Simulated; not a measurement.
The system is TaNi3.

```
CELL_PARAMETERS angstrom
-1.81350 1.81350 3.72750
1.81350 -1.81350 3.72750
1.81350 1.81350 -3.72750
ATOMIC_POSITIONS crystal
Ta 0.00000 0.00000 0.00000
Ni 0.50000 0.50000 0.00000
Ni 0.25000 0.75000 0.50000
Ni 0.75000 0.25000 0.50000
```

Alike in all runs: program unnamed; functional PBE; potentials or basis built-in PAW; cutoff 420 eV (not typed: the program's choice for these potentials); k mesh 9 × 9 × 9; occupations fermi-dirac, width 0.05 eV.

Task: Only the start or the spin constraint differs. Which run ends lowest in energy?
A. collinear spin, ferromagnetic start of up to 0.73 μB; fixed moment 2.2
B. collinear spin, program default start; fixed moment 0
C. collinear spin, ferromagnetic start of up to 0.27 μB; fixed moment 0.8
D. collinear spin, ferromagnetic start of up to 1 μB; fixed moment 3
E. collinear spin, ferromagnetic start of up to 1.27 μB; fixed moment 3.8
F. collinear spin, ferromagnetic start of up to 0.5 μB; fixed moment 1.5

Result: B.

| start | free energy over the lowest (meV/atom) | net moment (μB) | site or absolute moments (μB) | gap |
| --- | --- | --- | --- | --- |
| collinear spin, ferromagnetic start of up to 0.5 μB; fixed moment 1.5 | 117.8 | 1.50 | Ta +0.20; Ni +0.40, +0.36 | - |
| collinear spin, program default start; fixed moment 0 | 0.0 | 0.00 | - | - |
| collinear spin, ferromagnetic start of up to 1.27 μB; fixed moment 3.8 | 521.3 | 3.80 | Ta +0.53; Ni +1.06, +0.88 | - |
| collinear spin, ferromagnetic start of up to 0.27 μB; fixed moment 0.8 | 38.7 | 0.80 | Ta +0.12; Ni +0.25, +0.15 | - |
| collinear spin, ferromagnetic start of up to 2 μB; fixed moment 6 | 1198.2 | 6.00 | Ta +1.05; Ni +1.39, +1.32 | - |
| collinear spin, ferromagnetic start of up to 1.5 μB; fixed moment 4.5 | 706.7 | 4.50 | Ta +0.69; Ni +1.20, +1.01 | - |
| collinear spin, ferromagnetic start of up to 1 μB; fixed moment 3 | 349.0 | 3.00 | Ta +0.37; Ni +0.84, +0.73 | - |
| collinear spin, ferromagnetic start of up to 0.73 μB; fixed moment 2.2 | 213.2 | 2.20 | Ta +0.26; Ni +0.58, +0.56 | - |

All polarised runs hold their moment fixed, so the table maps the energy against it. A still lower state may exist.

Caveats: the total moment is fixed, so each spin has its own Fermi level.

Cost: 8 timed runs behind this (PBE single point; inputs of 4 atoms) took 8 to 24 s of wall time each (median 14 s), on 2 threads of Arm Neoverse V1. Launch command: `dft run input.yaml --threads 2 --pin off --max-ram 5632MiB --backend cpu --events-out ev --progress --plain --runs-dir out`. The hosts were shared, and the program was a development build.
